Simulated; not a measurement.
The calculation used DFT PBE, scalar-relativistic, plane waves, PAW. Settings: cutoff 420 eV, Γ-centred meshes spaced at most about 0.3 Å⁻¹, and about 0.25 Å⁻¹ or finer for metals (2π included), Gaussian smearing. No spin polarisation in the final relaxations.

All energies are static (0 K, no zero-point motion). Lower structures may exist.

Task: Order these relaxed structures of InGaAs₂ by energy, lowest first, with the energy over the lowest of them.
A.

Space group P3m1 (No. 156). a = 3.769 Å, b = 3.769 Å, c = 8.668 Å, α = 90.00°, β = 90.00°, γ = 120.00°
```csv
atom,site,symmetry,x,y,z
In,1a,3m.,0.0000,0.0000,0.1449
Ga,1c,3m.,0.6667,0.3333,0.8937
As,1a,3m.,0.0000,0.0000,0.7581
As,1a,3m.,0.0000,0.0000,0.4810
```

B.

Space group P4/mmm (No. 123). a = 5.382 Å, b = 5.382 Å, c = 2.990 Å, α = 90.00°, β = 90.00°, γ = 90.00°
```tsv
atom	site	symmetry	x	y	z
In	1d	4/mmm	0.5000	0.5000	0.5000
Ga	1a	4/mmm	0.0000	0.0000	0.0000
As	2f	mmm.	0.0000	0.5000	0.0000
```

C.

Space group P-4m2 (No. 115). a = 4.209 Å, b = 4.209 Å, c = 6.000 Å, α = 90.00°, β = 90.00°, γ = 90.00°
```tsv
atom	site	symmetry	x	y	z
In	1d	-4m2	0.0000	0.0000	0.5000
Ga	1b	-4m2	0.5000	0.5000	0.0000
As	2g	2mm.	0.5000	0.0000	0.7693
```

D.

Space group P4/mmm (No. 123). a = 5.634 Å, b = 5.634 Å, c = 2.807 Å, α = 90.00°, β = 90.00°, γ = 90.00°
| atom | site | symmetry | x | y | z |
| --- | --- | --- | --- | --- | --- |
| In | 1d | 4/mmm | 0.5000 | 0.5000 | 0.5000 |
| Ga | 1b | 4/mmm | 0.0000 | 0.0000 | 0.5000 |
| As | 2e | mmm. | 0.5000 | 0.0000 | 0.5000 |

Result: C (0 meV/atom), D (382 meV/atom), B (408 meV/atom), A (534 meV/atom). Forms: C In and Ga ordered on zinc blende sites, P-4m2; D P4/mmm; B P4/mmm; A P3m1. Counting As atoms around Ga and In (those within 1.25 times the shortest such distance or 1.15 times the sum of covalent radii, 1.27 where that leaves under three; a plus sign parts nearer from farther groups): C has In 4, Ga 4; D has In 4, Ga 4; B has In 8, Ga 4; A has In 1+1, Ga 3. A holds As–As pairs (shortest 2.40 Å) (bonds between like non-metal atoms; other contacts aren't counted).

The P-4m2 cell at 26.6 Å³/atom was relaxed from a Materials Project cell. Cells relaxed within their symmetry can be saddle points. Some types were kept out of the candidates beforehand, so the set may lack a known form.

Time and hardware: 4 of the runs behind this (PBE cell relaxation; inputs of 4 atoms) needed 4.1 to 24 min of wall time each, on one thread of Intel Xeon Platinum 8259CL (Skylake/Cascade Lake). Launch command: `dft run input.yaml --threads 1 --pin off --max-ram 2560MiB --backend cpu --events-out ev --progress --plain --runs-dir out`. The hosts were shared, and the program was a development build.
